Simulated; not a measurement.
The system is SiS2.

```
S Si
1.0
    -2.77961    2.77961    4.33698
     2.77961   -2.77961    4.33698
     2.77961    2.77961   -4.33698
S Si
4 2
Direct
  0.65799 0.62500 0.53299
  0.37500 0.90799 0.03299
  0.87500 0.34201 0.96701
  0.09201 0.12500 0.46701
  0.00000 0.00000 0.00000
  0.75000 0.25000 0.50000
```

The cell comes from a database or a generator and needn't be the stable form of this composition.

Base run:

```yaml
Program: an electronic-structure code
Functional: PBE0
Potentials_or_basis: built-in PAW
Cutoff: "420 eV (not typed: the program's choice for these potentials)"
k_mesh: 6 × 6 × 6
Occupations: fermi-dirac, width 0.05 eV
Spin: no spin polarisation
```

Its results: band gap on the k mesh 4.94 eV, indirect (least direct gap 5.06 eV); pressure 0.0 GPa; largest force 0.051 eV/Å.

The run is repeated on the same cell with these changes: functional from PBE0 to HSE06. What comes out?

Band gap on the k mesh 4.21 eV, indirect (least direct gap 4.34 eV); pressure 0.1 GPa; largest force 0.041 eV/Å.

Caveats: the PAW data sets come from PBE, with cores solved anew for the run's functional, which leaves a small shift of forces and pressure; the thresholds are loose for stress.

Wall-clock times with 6 atoms in the input: HSE06 band structure, 2.7 min; PBE0 band structure, 3.1 min. They ran on one NVIDIA H100 GPU, with 2 threads of AMD EPYC 7R13 (Zen 3). Each time covers all that its run computed. The hosts were shared, and the program was a development build.
